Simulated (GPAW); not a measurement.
Runs of GPAW 26.7.0 on Sn2Pt. Symmetry: Fm-3m, No. 225, cubic system. Conventional cell: a = 6.425 Å, b = 6.425 Å, c = 6.425 Å, α = 90.00°, β = 90.00°, γ = 90.00°. Around Pt (site symmetry m-3m) lie 8 Sn at 2.78 Å. Sn (site symmetry -43m) is surrounded by 4 Pt at 2.78 Å. 

```tsv
level	potentials or basis	older calculator (legacy_gpaw)	gap on the mesh (eV)	pressure (GPa)
SCAN	GPAW PAW data sets (gpaw-data 1.2.1), pw	-	none	(a)
LDA	the program's PAW data sets (release 1.2.1) made for this functional, pw	-	none	-1.4
r2SCAN	GPAW PAW data sets (gpaw-data 1.2.1), pw	-	none	3.4
revPBE	the program's PAW data sets (release 1.2.1) made for this functional, pw	-	none	7.8
optB88-vdW	GPAW PAW data sets (gpaw-data 1.2.1), pw	yes	none	-
```

Alike in all rows: task single point; no spin polarisation; cell as given; k mesh 7 × 7 × 7; cutoff (eV) 600; smearing fermi-dirac 0.05 eV.

**Question.** Estimate the missing entries.

**Answer.** (a) -0.4.

Caveats: the PAW data sets were made with another functional, which shifts forces and pressure a little (some runs).

A k mesh can miss the band edges, and the runs leave out spin-orbit coupling on Pt, Sn.

A gap of «none» marks a metal or a gap under the smearing width.

Runs at the PBE level aren't shown here.

Wall time of the runs with 3 atoms in the input: LDA single point, 20 s; revPBE single point, 20 s; optB88-vdW single point, 20 s; r2SCAN single point, 65 s; SCAN single point, 70 s. They ran on one thread of AMD EPYC 9R45 (Zen 5). Each time covers all that its run computed. The hosts were shared with other jobs.
